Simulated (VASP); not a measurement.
Write the native input for VASP 6.6.1 that does the following.

| Property | Result |
| --- | --- |
| Task | single point |
| Functional | PBE |
| Potentials or basis | VASP PAW PBE potentials, release 64 (Rb_sv, H) |
| Cutoff | 520 eV |
| k mesh | 8 × 8 × 8 |
| Occupations | gaussian, width 0.02 eV |
| Spin | non-collinear spin, zero start, spin-orbit coupling |
| Starting moments | [[0.0, 0.0, 0.0], [0.0, 0.0, 0.0]] μB |
| Dipole correction | no |
| Further INCAR settings | ALGO = Normal; EDIFF = 1e-06; NBANDS = 22 |

The structure of RbH lies in POSCAR:

```
RbH
1.0
    0.0000000000      3.0221879147      3.0221879147
    3.0221879147      0.0000000000      3.0221879147
    3.0221879147      3.0221879147      0.0000000000
Rb H
1 1
Direct
    0.0000000000      0.0000000000      0.0000000000
    0.5000000000      0.5000000000      0.5000000000
```

The input as run:

INCAR

```
PREC = Accurate
ENCUT = 520
EDIFF = 1E-6
ISMEAR = 0
SIGMA = 0.02
LREAL = False
LASPH = True
NELM = 150
ALGO = Normal
ISIF = 2
LWAVE = False
LCHARG = False
MAGMOM = 0 0 0 0 0 0
LORBIT = 11
LSORBIT = True
GGA_COMPAT = False
LORBMOM = True
GGA = PE
NBANDS = 22
```

KPOINTS

```
Automatic mesh
0
Gamma
  8 8 8
```

Potentials or basis: VASP PAW PBE potentials, release 64 (Rb_sv, H).

Command:

```sh
$ cat potpaw_PBE.64/Rb_sv/POTCAR potpaw_PBE.64/H/POTCAR > POTCAR
$ mpirun -np 1 vasp_ncl > vasp.out
```

Results of the run:

```json
{"Pressure": "0.0 GPa", "Net moment": "0.00 μB per cell", "Valence electrons inside the program's atomic spheres": "Rb 7.31; H 0.49"}
```

Wall time 46 s on 1 thread of Intel(R) Xeon(R) Platinum 8559C (Emerald Rapids) (shared host), peak memory 0.32 GiB.
